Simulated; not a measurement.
A run of the program is set up as follows.

input.yaml

```yaml
crystal:
  lattice:
    - [2.34465, -1.7134, 0.0]
    - [2.34465, 1.7134, 0.0]
    - [-0.8605543552, 0.0, 5.0594363927]
  atoms:
    - { symbol: Cu, position: [0.4968, 0.0032, 0.5] }
    - { symbol: Cu, position: [0.0032, 0.4968, 0.0] }
    - { symbol: O, position: [0.4056, 0.5714, 0.7537] }
    - { symbol: O, position: [0.5714, 0.4056, 0.2537] }
kpoints:
  mp_grid: { grid: [10, 10, 5] }
  band_path:
    path:
      - [0.0, 0.0, 0.0]
      - [-0.5, -0.5, 0.0]
      - [-0.5249462874, -0.5249462874, 0.3256415493]
      - [-0.5, -0.5, 0.5]
      - [-0.6336780905, -0.3663219095, 0.5]
    npoints: 10
scf:
  occupations: { method: fermi_dirac, width: 0.05 }
hamiltonian:
  xc: pbesol
  pseudopotentials: { kind: all_electron, lapw: { basis_error: 0.002 } }
output:
  forces: true
  stress: true
  eigenvalues: true
```

Potentials or basis: all-electron LAPW, scalar-relativistic.

Command:

```console
$ dft run input.yaml --threads 2 --pin off --max-ram 8192MiB --backend cpu --events-out ev --progress --plain --runs-dir out
```

(1) Estimate the band gap along the path.

(2) Predict the largest force.

Results:

(1) none (metal or under the smearing width).

(2) 0.757 eV/Å.

Caveat: the run has no spin polarisation; semilocal functionals often make such compounds metallic where correlation or magnetic order opens a gap, which also shifts bond lengths.

The PBEsol band structure behind this (4 atoms in its input) needed 77 s (wall time) on 2 threads of Arm Neoverse V2, with a peak memory of 0.72 GiB. The host was shared, so the time is rough. The program was a development build.
